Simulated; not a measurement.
LiCoO$_{2}$: do energies and stresses tell the same story?

Level of theory: DFT PBE, scalar-relativistic, plane waves, PAW.

Settings: cutoff 420 eV, Γ-centred mesh 12×12×12 on the computed 4-atom cell, Gaussian smearing of 0.02 eV; no spin polarisation.

Relaxed cell: R-3m, a = 2.849 Å, b = 2.849 Å, c = 14.020 Å, α = 90.00°, β = 90.00°, γ = 120.00°, 4 atoms in the primitive cell.

Energies at zero smearing and pressures from the stress tensor, at volumes with shape and atoms relaxed:
```json
{"V (Å³/atom)": "7.226", "E − E(first) (meV/atom)": "0.00", "P (GPa)": "24.04"}
{"V (Å³/atom)": "7.473", "E − E(first) (meV/atom)": "-30.96", "P (GPa)": "16.47"}
{"V (Å³/atom)": "7.719", "E − E(first) (meV/atom)": "-51.22", "P (GPa)": "10.07"}
{"V (Å³/atom)": "7.965", "E − E(first) (meV/atom)": "-62.40", "P (GPa)": "4.64"}
{"V (Å³/atom)": "8.212", "E − E(first) (meV/atom)": "-65.87", "P (GPa)": "0.02"}
{"V (Å³/atom)": "8.458", "E − E(first) (meV/atom)": "-62.81", "P (GPa)": "-3.92"}
{"V (Å³/atom)": "8.705", "E − E(first) (meV/atom)": "-54.13", "P (GPa)": "-7.28"}
{"V (Å³/atom)": "9.033", "E − E(first) (meV/atom)": "-35.27", "P (GPa)": "-11.00"}
```

Task: Check P = −dE/dV between neighbouring volumes, and get the bulk modulus from the pressures alone.

Result: With 1 eV/Å³ = 160.2 GPa:
```tsv
middle V (Å³/atom)	−ΔE/ΔV (GPa)	mean P (GPa)
7.350	20.135	20.256
7.596	13.179	13.271
7.842	7.268	7.354
8.089	2.257	2.328
8.335	-1.993	-1.954
8.581	-5.642	-5.604
8.869	-9.201	-9.143
```

The two differ by 0.12 GPa at most. The mean of two end pressures misses the average over a step by about ΔV² P″/12, up to 0.10 GPa here; with that taken off 0.02 GPa remains. Around V = 8.212 Å³/atom, the two neighbours give B = −V ΔP/ΔV = 8.212 × 8.56 / 0.493 = 142.7 GPa, against B0 = 141.9 GPa from the Birch–Murnaghan fit of the energies.

A ferromagnetic start lost its moments in a first run, so spin was left out; other magnetic orders weren't tried.

Wall times with 4 atoms in the input, where recorded: PBE fixed-volume relaxation (7 runs), 32 to 40 s each; PBE single point, 48 s; PBE cell relaxation, 52 s. They ran on one thread of Arm Neoverse V1. Launch command: `dft run input.yaml --threads 1 --pin off --max-ram 2560MiB --backend cpu --events-out ev --progress --plain --runs-dir out`. This isn't a like-for-like benchmark. The hosts were shared, so the times are rough. The program was a development build.
